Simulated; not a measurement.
A calculation with the program of Th (native input, structure by space group and Wyckoff sites):

The input input.yaml:

```yaml
crystal:
  lattice: { a: 4.11, b: 4.11, c: 4.11, alpha: 90.0, beta: 90.0, gamma: 90.0 }
  space_group: 229
  reduce_to_primitive: true
  atoms:
    - { symbol: Th, wyckoff: "2a", position: [0.0, 0.0, 0.0] }
hamiltonian:
  xc: rpbe
  pseudopotentials: { kind: nc_fr, accuracy: standard }
  dispersion: d4
magnetization:
  noncollinear: true
  spin_orbit: true
kpoints:
  mp_grid: { grid: [9, 9, 9] }
scf:
  occupations: { method: gaussian, width: 0.025 }
output:
  forces: true
  stress: true
  eigenvalues: true
```

Potentials or basis: NC.

The run is started by

```bash
$ dft run input.yaml --threads 2 --pin off --max-ram 5120MiB --backend cpu --events-out ev --progress --plain --runs-dir out
```

This isn't the form of Th at room conditions, which is fcc.

Write the same calculation in another form: native input, structure typed inline.

As run:

File input.yaml:

```yaml
crystal:
  lattice:
    - [-2.055, 2.055, 2.055]
    - [2.055, -2.055, 2.055]
    - [2.055, 2.055, -2.055]
  atoms:
    - { symbol: Th, position: [0.0, 0.0, 0.0] }
hamiltonian:
  xc: rpbe
  pseudopotentials: { kind: nc_fr, accuracy: standard }
  dispersion: d4
magnetization:
  noncollinear: true
  spin_orbit: true
kpoints:
  mp_grid: { grid: [9, 9, 9] }
scf:
  occupations: { method: gaussian, width: 0.025 }
output:
  forces: true
  stress: true
  eigenvalues: true
```

Potentials or basis: NC.

The run is started by

```console
$ dft run input.yaml --threads 2 --pin off --max-ram 5120MiB --backend cpu --events-out ev --progress --plain --runs-dir out
```

Both were run:

|  | native input, structure by space group and Wyckoff sites | native input, structure typed inline |
| --- | --- | --- |
| Pressure | -5.6 GPa | -5.6 GPa |
| Band gap on the k mesh | none (metal or under the smearing width) | none (metal or under the smearing width) |

Keys that steer only the numerical path or the files written may differ.

Caveat: the potentials were made for another functional, which shifts forces and pressure; pairwise dispersion overbinds metals, which lowers pressure and volume.

Run times: two timed runs behind this (RPBE+D4 single point with spin-orbit coupling) took 5.5 s of wall time each, on 2 threads of Arm Neoverse V2. The hosts were shared with other jobs. The program was a development build.
